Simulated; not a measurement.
**Notes on ThB₆**

```xyz
7
Lattice="4.1260 0.0000 0.0000 0.0000 4.1260 0.0000 0.0000 0.0000 4.1260" Properties=species:S:1:pos:R:3 pbc="T T T"
Th    2.0630    2.0630    2.0630
B     1.2089    0.0000    0.0000
B     0.0000    1.2089    0.0000
B     2.9171    0.0000    0.0000
B     0.0000    2.9171    0.0000
B     0.0000    0.0000    1.2089
B     0.0000    0.0000    2.9171
```

Single point with PBE, no spin polarisation. Cutoff 420 eV, PAW datasets, 8×8×8 Γ-centred k mesh, fermi-dirac filling (width 0.1 eV).

(1) What is the formation energy?

(2) Give the Bader charges.

(3) What happens at the Fermi level?

(4) What does the stress say?

(5) Where is the largest force?

Origin: a database entry at a rescaled volume. Caveats: forces this large suggest misplaced atoms in the database entry; atoms or cell far from equilibrium.

Results:

(1) -0.44 eV an atom against the elements' usual phases (free molecules for gases, crystals otherwise, with no correction for O₂ or N₂), so it is bound against them; other compounds may still compete. Relaxing would lower it.

(2) Bader charges in e: Th +1.94, B -0.32. In the mean Th gives up most and B takes most.

(3) It is a metal, with about 1.8 states/eV a cell as the mean within 0.25 eV of the Fermi level, mostly Th f (40 %), B p (35 %) and Th d (21 %).

(4) The pressure is 0.6 GPa (compression positive), so with the atoms held at these fractions the cell would first expand; the forces are large, so a full relaxation may end otherwise.

(5) The largest is on B2 (and as large on other atoms): 2.54 eV/Å, components (2.54, 0.00, 0.00). It makes 0° with the line to a nearest neighbour, B4 at 1.71 Å, pointing towards it.

The run behind this (7 atoms in its input) took 31 s of wall time on one thread (processor not recorded). The program was a development build.
